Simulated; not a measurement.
A plane-wave DFT run (scalar-relativistic PAW potentials unless the input names others): input and command.

```yaml
crystal:
  lattice:
    - [0.0, 2.9800342037, 2.9353336906]
    - [2.9800342037, 0.0, 2.9353336906]
    - [2.9800342037, 2.9800342037, 0.0]
  atoms:
    - { symbol: In, position: [0.0, 0.0, 0.0] }
    - { symbol: P, position: [0.75, 0.75, 0.75] }
basis:
  ecutwfc: 420
kpoints:
  mp_grid: { grid: [10, 10, 10] }
hamiltonian:
  xc: pbe
scf:
  occupations: { method: fermi_dirac, width: 0.3 }
  n_extra_bands: 0
  max_iter: 75
output:
  forces: true
  eigenvalues: true
  stress: true
```

```bash
dft run input.yaml --threads 2 --pin off --max-ram 5120MiB --backend cpu --events-out ev --progress --plain --runs-dir out
```

Question: What is wrong with this input?

Answer: The program refuses it, because of too few bands (scf.n_extra_bands: not typed → 0). Also changed, but not at fault: scf.occupations: {"method": "gaussian", "width": 0.05} → {"method": "fermi_dirac", "width": 0.3}. With the sound run's settings it is accepted.

Abridged log:
```
Error: inconsistent input (scf.n_extra_bands, scf.occupations.method): n_bands = 9 leaves no empty band above the 9 bands per channel that the deck's 18 electrons occupy, and the occupations search for the Fermi level (a smearing at a finite width, or tetrahedra): a level found among occupied bands alone can fill a metal as an insulator; raise scf.n_extra_bands until at least 10 bands are solved (omitted, it auto-derives to 14) (see scf.n_extra_bands in the input reference)
```